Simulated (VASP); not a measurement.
GaS: relaxation of cell and atoms with PBE+D3(BJ)

Slab: GaS, a slab with vacuum.

```
S Ga
1.0
     3.58500    0.00000    0.00000
    -1.79250    3.10470    0.00000
     0.00000    0.00000   30.40000
S Ga
4 4
Cartesian
  0.0000 2.0698 9.0000
  0.0000 2.0698 13.6500
  1.7925 1.0349 16.7500
  1.7925 1.0349 21.4000
  1.7925 1.0349 10.0850
  1.7925 1.0349 12.5650
  0.0000 2.0698 17.8350
  0.0000 2.0698 20.3150
```

```yaml
Program: VASP 6.6.1
Task: relaxation of cell and atoms
Functional: PBE
Dispersion: D3(BJ)
Potentials_or_basis: VASP PAW PBE potentials, release 64 (S, Ga_d)
Cutoff: 600 eV
k_mesh: 12 × 12 × 1
Occupations: gaussian, width 0.03 eV
Spin: no spin polarisation
Further_INCAR_settings: ALGO = Normal; EDIFF = 1e-06; IBRION = 2; EDIFFG = -0.01; NSW = 90; ISIF = 3
```

The relaxed volume is 42.38 Å³/atom, the relaxed cell is a = 3.589 Å, b = 3.589 Å, c = 30.400 Å, α = 90.00°, β = 90.00°, γ = 120.00° and the space group after relaxing (to 0.05 Å) is P-3m1 (No. 164). The energy gained by relaxing is 0.9 meV/atom. The ionic steps are 14 and the largest force after relaxing is 0.009 eV/Å. The band gap on the k mesh is 2.11 eV, indirect (least direct gap 2.24 eV). The dispersion energy per atom is -0.241 eV.

Forces in eV/Å, atoms in the order of the input:
```
S    0.000  0.000  0.006
S    0.000  0.000 -0.009
S    0.000  0.000  0.009
S    0.000  0.000 -0.006
Ga   0.000  0.000  0.008
Ga   0.000  0.000 -0.004
Ga   0.000  0.000  0.004
Ga   0.000  0.000 -0.008
```

The path:
| step | energy change (eV) | largest force (eV/Å) | pressure (GPa) | volume (Å³) |
| --- | --- | --- | --- | --- |
| 1 | 0.0000 | 0.2841 | 0.04 | 338.36 |
| 2 | -0.0045 | 0.1100 | -0.27 | 340.25 |
| 3 | -0.0059 | 0.0565 | -0.22 | 339.63 |
| 4 | -0.0069 | 0.0405 | -0.07 | 338.60 |
| 5 | -0.0069 | 0.0410 | 0.00 | 338.02 |
| 6 | -0.0070 | 0.0409 | -0.06 | 338.34 |
| 7 | -0.0070 | 0.0412 | -0.01 | 338.22 |
| 8 | -0.0070 | 0.0406 | -0.05 | 338.30 |
| 9 | -0.0072 | 0.0222 | -0.02 | 338.35 |
| 10 | -0.0074 | 0.0242 | 0.02 | 338.40 |
| 11 | -0.0075 | 0.0154 | -0.01 | 338.68 |
| 12 | -0.0076 | 0.0109 | -0.03 | 338.94 |
| 13 | -0.0075 | 0.0099 | -0.07 | 339.44 |
| 14 | -0.0076 | 0.0092 | -0.02 | 339.06 |

Final structure:
```xyz
8
Lattice="3.5887 0.0000 0.0000 -1.7943 3.1079 0.0000 0.0000 0.0000 30.4000" Properties=species:S:1:pos:R:3 pbc="T T T"
S     0.0000    2.0719    9.0048
S     0.0000    2.0719   13.6430
S     1.7943    1.0360   16.7570
S     1.7943    1.0360   21.3952
Ga    1.7943    1.0360   10.0998
Ga    1.7943    1.0360   12.5515
Ga    0.0000    2.0719   17.8485
Ga    0.0000    2.0719   20.3002
```

Levels at points of the mesh, in eV from the valence-band top:
```
           k point  band 36  band 37  band 38  band 39  band 40  band 41
(0.00, 0.00, 0.00)    -1.00    -0.72    -0.03     2.21     2.58     3.32
(0.50, 0.00, 0.00)    -2.05    -1.65    -1.39     2.11     2.26     2.40
```

Run time: 10 min on 4 MPI ranks on Intel(R) Xeon(R) 6975P-C (Granite Rapids), with other jobs on the host, peak memory 0.73 GiB a rank.

PBE gaps usually lie below the measured ones, often by a third to a half.
